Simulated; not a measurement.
Computed with DFT PBE, scalar-relativistic, plane waves, PAW.

Plane waves to 420 eV, a k mesh through Γ of 9×9×9 on the computed 4-atom cell and Gaussian smearing (0.02 eV); no spin polarisation.

Structure with the computed forces (eV/Å) in the last three columns:

```xyz
4
Lattice="1.9616 1.1814 5.0372 -1.7756 1.1074 4.9832 0.0289 -2.1265 4.9748" Properties=species:S:1:pos:R:3:forces:R:3 pbc="T T T" pressure_GPa=-6.97
Ca    0.0433   -0.0449   -0.0032   -0.1330    0.2310    0.2180
C     0.0219    0.0752    7.5210    1.6020    0.4310   -2.9860
N     0.1238    0.0922    6.2114   -0.9030   -0.4030    4.2070
N     0.1332    0.1209    8.7636   -0.5660   -0.2590   -1.4400
```

Stress tensor (GPa, compression positive):

```
 -0.46  -1.02   0.11
 -1.02  -0.93  -0.71
  0.11  -0.71 -19.51
```

Time and hardware: the PBE single point behind this (4 atoms in its input) needed 48 s (wall time) on one thread (processor not recorded). The program was a development build.
